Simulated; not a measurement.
# ZrO2: the cost of one run

Computed with an electronic-structure code (DFT PBE, scalar-relativistic, plane waves, PAW, unless a step's input says otherwise).

The COD entry's cell or inner coordinates are ideal or old and differ from later refinements, so a difference from it is no clean test against experiment.

**1. The starting structure**

It takes space group Fm-3m (No. 225, cubic). Conventional cell: a = 5.070 Å, b = 5.070 Å, c = 5.070 Å, α = 90.00°, β = 90.00°, γ = 90.00°. Zr (site symmetry m-3m) has 8 O at 2.20 Å as nearest neighbours. O (site symmetry -43m) has 4 Zr at 2.20 Å as nearest neighbours.

Structure file:

```
CELL_PARAMETERS angstrom
-5.07000 5.07000 0.00000
0.00000 5.07000 5.07000
2.53500 7.60500 -5.07000
ATOMIC_POSITIONS crystal
Zr 0.00000 0.00000 0.00000
Zr 0.66667 0.33333 0.33333
Zr 0.33333 0.66667 0.66667
Zr 0.50000 0.50000 0.00000
Zr 0.16667 0.83333 0.33333
Zr 0.83333 0.16667 0.66667
Zr 0.00000 0.50000 0.00000
Zr 0.66667 0.83333 0.33333
Zr 0.33333 0.16667 0.66667
Zr 0.50000 0.00000 0.00000
Zr 0.16667 0.33333 0.33333
Zr 0.83333 0.66667 0.66667
O 0.79167 0.33333 0.08333
O 0.45833 0.66667 0.41667
O 0.12500 0.00000 0.75000
O 0.29167 0.83333 0.08333
O 0.95833 0.16667 0.41667
O 0.62500 0.50000 0.75000
O 0.79167 0.83333 0.08333
O 0.45833 0.16667 0.41667
O 0.12500 0.50000 0.75000
O 0.29167 0.33333 0.08333
O 0.95833 0.66667 0.41667
O 0.62500 0.00000 0.75000
O 0.37500 0.00000 0.25000
O 0.04167 0.33333 0.58333
O 0.70833 0.66667 0.91667
O 0.87500 0.50000 0.25000
O 0.54167 0.83333 0.58333
O 0.20833 0.16667 0.91667
O 0.37500 0.50000 0.25000
O 0.04167 0.83333 0.58333
O 0.70833 0.16667 0.91667
O 0.87500 0.00000 0.25000
O 0.54167 0.33333 0.58333
O 0.20833 0.66667 0.91667
```

The runs take a perfect supercell of 36 atoms; the defect goes to fractional position (0.792, 0.333, 0.083).

**2. The perfect supercell**

input.yaml

```yaml
crystal:
  lattice:
    - [-5.07, 5.07, 0.0]
    - [0.0, 5.07, 5.07]
    - [2.535, 7.605, -5.07]
  atoms:
    - { symbol: Zr, position: [0.0, 0.0, 0.0] }
    - { symbol: Zr, position: [0.666667, 0.333333, 0.333333] }
    - { symbol: Zr, position: [0.333333, 0.666667, 0.666667] }
    - { symbol: Zr, position: [0.5, 0.5, 0.0] }
    - { symbol: Zr, position: [0.166667, 0.833333, 0.333333] }
    - { symbol: Zr, position: [0.833333, 0.166667, 0.666667] }
    - { symbol: Zr, position: [0.0, 0.5, 0.0] }
    - { symbol: Zr, position: [0.666667, 0.833333, 0.333333] }
    - { symbol: Zr, position: [0.333333, 0.166667, 0.666667] }
    - { symbol: Zr, position: [0.5, 0.0, 0.0] }
    - { symbol: Zr, position: [0.166667, 0.333333, 0.333333] }
    - { symbol: Zr, position: [0.833333, 0.666667, 0.666667] }
    - { symbol: O, position: [0.791667, 0.333333, 0.083333] }
    - { symbol: O, position: [0.458333, 0.666667, 0.416667] }
    - { symbol: O, position: [0.125, 0.0, 0.75] }
    - { symbol: O, position: [0.291667, 0.833333, 0.083333] }
    - { symbol: O, position: [0.958333, 0.166667, 0.416667] }
    - { symbol: O, position: [0.625, 0.5, 0.75] }
    - { symbol: O, position: [0.791667, 0.833333, 0.083333] }
    - { symbol: O, position: [0.458333, 0.166667, 0.416667] }
    - { symbol: O, position: [0.125, 0.5, 0.75] }
    - { symbol: O, position: [0.291667, 0.333333, 0.083333] }
    - { symbol: O, position: [0.958333, 0.666667, 0.416667] }
    - { symbol: O, position: [0.625, 0.0, 0.75] }
    - { symbol: O, position: [0.375, 0.0, 0.25] }
    - { symbol: O, position: [0.041667, 0.333333, 0.583333] }
    - { symbol: O, position: [0.708333, 0.666667, 0.916667] }
    - { symbol: O, position: [0.875, 0.5, 0.25] }
    - { symbol: O, position: [0.541667, 0.833333, 0.583333] }
    - { symbol: O, position: [0.208333, 0.166667, 0.916667] }
    - { symbol: O, position: [0.375, 0.5, 0.25] }
    - { symbol: O, position: [0.041667, 0.833333, 0.583333] }
    - { symbol: O, position: [0.708333, 0.166667, 0.916667] }
    - { symbol: O, position: [0.875, 0.0, 0.25] }
    - { symbol: O, position: [0.541667, 0.333333, 0.583333] }
    - { symbol: O, position: [0.208333, 0.666667, 0.916667] }
basis:
  ecutwfc: 420
  fft_grid_basis: typed
kpoints:
  mp_grid: { grid: [2, 2, 2] }
hamiltonian:
  xc: pbe
  pseudopotentials: { kind: paw }
scf:
  occupations: { method: gaussian, width: 0.05 }
output:
  forces: true
  stress: false
  eigenvalues: true
  bader: false
  write_density: true
  volumetric_format: npy
```

On the command line:

```
> dft run input.yaml --threads 4 --pin off --max-ram 10240MiB --backend cpu --events-out ev --progress --plain --runs-dir out
```

Q: Estimate wall time and peak memory on 4 threads of Arm Neoverse N1, shared host.

About 11 s, with a peak of 1.7 GiB.
